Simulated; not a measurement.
KO3I (started from an entry of an open crystallographic database) was relaxed with 4 functionals, cell and atoms free, the symmetry of the start kept (meshes: PBE 6×6×6, r2SCAN 6×6×6, PBEsol 6×6×6, LDA 6×6×6). Calculated for a static, non-magnetic cell.

The PBEsol result:
```cif
data_structure
_symmetry_space_group_name_H-M 'R3m:H'
_symmetry_Int_Tables_number 160
_cell_length_a 6.1681
_cell_length_b 6.1681
_cell_length_c 7.8317
_cell_angle_alpha 90.000
_cell_angle_beta 90.000
_cell_angle_gamma 120.000
_cell_volume 258.04
loop_
_atom_site_label
_atom_site_type_symbol
_atom_site_symmetry_multiplicity
_atom_site_Wyckoff_symbol
_atom_site_fract_x
_atom_site_fract_y
_atom_site_fract_z
_atom_site_occupancy
K1 K 3 a 0.33333 0.66667 0.67219 1
I1 I 3 a 0.33333 0.66667 0.17540 1
O1 O 9 b 0.48449 0.51551 0.06355 1
```

It is trigonal, R3m (No. 160); a = 6.168 Å, c = 7.832 Å in the conventional setting, 17.20 Å³ an atom. Around K lie 9 O at 2.90–3.12 Å; around I lie 3 O at 1.84 Å; around O lie 1 I at 1.84 Å and 3 K at 2.90–3.12 Å.

(1) Order the functionals by the relaxed volume, smallest first.
A. r2SCAN
B. PBEsol
C. PBE
D. LDA

(2) How does the cell change with LDA?

(3) How does the cell change with PBE?

(4) Held at the r2SCAN cell, what mean stress do LDA and PBE find, and does its sign point to their own minimum?

Results:

(1) D (15.89 Å³/atom), B (17.20 Å³/atom), A (17.87 Å³/atom), C (19.04 Å³/atom).

(2) a = 6.044 Å, c = 7.533 Å; the volume differs by -7.6 % from PBEsol's. K is surrounded by 12 O at 2.87–3.28 Å; I is surrounded by 3 O at 1.84 Å; O is surrounded by 1 I at 1.84 Å and 4 K at 2.87–3.28 Å.

(3) a = 6.298 Å, c = 8.315 Å; the volume differs by +10.7 % from PBEsol's. K has 9 O at 2.91–3.22 Å; I has 3 O at 1.84 Å; O has 1 I at 1.84 Å and 3 K at 2.91–3.22 Å.

(4) Yes. LDA -2.43 GPa, and its relaxed volume is -11.1 % from r2SCAN's; PBE +3.53 GPa, and its relaxed volume is +6.6 % from r2SCAN's. Compression counts positive, so a positive stress asks for a larger cell.

Wall time of the runs with 5 atoms in the input: LDA single point, 3.5 s; PBE band structure, 5.8 s; PBEsol relaxation, 28 s; LDA relaxation, 28 s; PBE relaxation, 29 s; r2SCAN relaxation, 37 s. They ran on 2 threads of AMD EPYC 7R13 (Zen 3). Launch command: `dft run input.yaml --threads 2 --pin off --max-ram 20275MiB --backend cpu --events-out ev --progress --plain --runs-dir out`. This isn't a like-for-like benchmark. The hosts were shared with other jobs. The program was a development build.
